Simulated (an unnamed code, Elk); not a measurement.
**Volume dependence in ZnS by APW+lo**

```yaml
crystal:
  lattice:
    - [3.81100, 0.00000, 0.00000]
    - [-1.90550, 3.30042, 0.00000]
    - [0.00000, 0.00000, 6.23400]
  atoms:
    - { symbol: Zn, position: [0.33333, 0.66667, 0.00000] }
    - { symbol: Zn, position: [0.66667, 0.33333, 0.50000] }
    - { symbol: S, position: [0.33333, 0.66667, 0.38500] }
    - { symbol: S, position: [0.66667, 0.33333, 0.88500] }
```

Atom numbers follow the list: Zn1, Zn2, S3, S4.

The cell is COD entry 9008878, as deposited and not checked against the literature; nothing was relaxed. It differs from other determinations.

Method: DFT, PBE, all-electron APW+lo, Dirac cores, scalar-relativistic bands in Elk 11.2.3 with local patches.

Numerical set-up: a Γ-centred 7×7×4 k mesh, Fermi–Dirac smearing of 0.0136 eV, R·Kmax = 8 on the mean sphere radius, lmax = 10, no spin polarisation; local orbitals for empty d or f shells were added to the species files; the unnamed code's LAPW agrees with Elk's plain run of this crystal within 0.15 eV in the gap (where the two part, Elk's levels and gaps are left out).

Sphere radii are held at Zn 2.09, S 1.92 bohr in all runs.

```json
{"run": "V/V(cell) = 0.94", "gap on the k mesh (eV)": "2.54", "sphere charge Zn1 (e)": "28.372", "sphere charge S3 (e)": "13.702"}
{"run": "V/V(cell) = 0.96", "gap on the k mesh (eV)": "2.44", "sphere charge Zn1 (e)": "28.354", "sphere charge S3 (e)": "13.690"}
{"run": "V/V(cell) = 0.98", "gap on the k mesh (eV)": "2.34", "sphere charge Zn1 (e)": "28.337", "sphere charge S3 (e)": "13.678"}
{"run": "V/V(cell) = 0.99", "gap on the k mesh (eV)": "2.29", "sphere charge Zn1 (e)": "28.329", "sphere charge S3 (e)": "13.672"}
{"run": "V/V(cell) = 1", "gap on the k mesh (eV)": "?", "sphere charge Zn1 (e)": "28.322", "sphere charge S3 (e)": "13.667"}
{"run": "V/V(cell) = 1.01", "gap on the k mesh (eV)": "2.19", "sphere charge Zn1 (e)": "28.314", "sphere charge S3 (e)": "13.661"}
{"run": "V/V(cell) = 1.02", "gap on the k mesh (eV)": "2.15", "sphere charge Zn1 (e)": "28.307", "sphere charge S3 (e)": "13.656"}
{"run": "V/V(cell) = 1.04", "gap on the k mesh (eV)": "?", "sphere charge Zn1 (e)": "28.293", "sphere charge S3 (e)": "13.646"}
{"run": "V/V(cell) = 1.06", "gap on the k mesh (eV)": "?", "sphere charge Zn1 (e)": "28.281", "sphere charge S3 (e)": "13.637"}
```

Task: Give the missing entry: row "V/V(cell) = 1.04", column "gap on the k mesh (eV)".

Result: 2.06.

Task: Fill in "gap on the k mesh (eV)" for the row "V/V(cell) = 1".

Result: 2.24.

Task: Fill in "gap on the k mesh (eV)" for the row "V/V(cell) = 1.06".

Result: 1.97.

Wall-clock with 4 atoms in the input: unnamed code, 73 s, on one thread of Arm Neoverse V2 or Intel Xeon Platinum 8488C (Sapphire Rapids). Time covers all that its run computed. The hosts were shared with other jobs. The unnamed code was a development build.
